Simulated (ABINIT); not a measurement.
Runs of ABINIT 10.8.3 (patched build) on BaSi2. Symmetry: P-3m1, No. 164, trigonal system. Conventional cell: a = 4.062 Å, b = 4.062 Å, c = 5.409 Å, α = 90.00°, β = 90.00°, γ = 120.00°. Ba (site symmetry -3m) has 6 Si at 3.33 Å as nearest neighbours. Around Si (site symmetry 3m) lie 3 Si at 2.45 Å. The cell is a database's computed one.

```tsv
task	level	potentials or basis	spin	cell	cutoff (eV)	cell freedom (optcell)	optimiser (ionmov)	cutoff smearing ecutsm (Ha)	force stop (Ha/bohr)	fine-grid cutoff	gap on the mesh (eV)	pressure (GPa)	relaxed volume (Å³/atom)	largest force (eV/Å)
single point	PBEsol	PseudoDojo NC SR PBEsol v0.4.1 standard	off	cell relaxed	599	-	-	-	-	-	none	0.0	-	-
single point	LDA	PseudoDojo NC SR LDA v0.4.1 standard	off	as given	490	-	-	-	-	-	none	-3.8	-	0.12
single point	LDA	PseudoDojo NC SR LDA v0.4.1 standard	off	cell relaxed	599	-	-	-	-	-	none	0.0	-	-
relaxation of cell and atoms	PBEsol	PseudoDojo NC SR PBEsol v0.4.1 standard	off	relaxed	599	2	2	0.5	2e-05	-	none	0.0	24.53	-
single point	PBEsol	PseudoDojo NC SR PBEsol v0.4.1 standard	off	as given	490	-	-	-	-	-	none	(a)	-	(b)
single point	PBE	JTH PAW PBE v2.0	SOC, no magnetisation	as given	299	-	-	-	-	598.65 eV	none	-0.1	-	0.12
relaxation of cell and atoms	LDA	PseudoDojo NC SR LDA v0.4.1 standard	off	relaxed	599	2	2	0.5	2e-05	-	none	0.0	23.93	-
```

Alike in all rows: k mesh 6 × 6 × 4; smearing fermi-dirac 0.05 eV.

Estimate the missing entries.

(a) -2.4; (b) 0.14.

Caveats: this release of the barium file is off (some runs); the cutoff is short for stress, so the pressure is rough (some runs); this set's barium file shifts pressures by 1.5 GPa and gaps by 0.1 eV against other sets (some runs).

A k mesh can miss the band edges, and rows without SOC leave out spin-orbit coupling on Ba.

A gap of «none» marks a metal or a gap under the smearing width.

Wall-clock times with 3 atoms in the input: PBEsol single point (2 runs), 12 to 17 s each; LDA single point (2 runs), 16 to 22 s each; PBE single point with spin-orbit coupling, 36 s; PBEsol cell relaxation, 4.2 min; LDA cell relaxation, 5.6 min. They ran on one thread of Arm Neoverse V1 or Arm Neoverse V2. Launch command: `abinit run.abi > log 2>&1`. Each time covers all that its run computed. The hosts were shared with other jobs, which can slow a run.
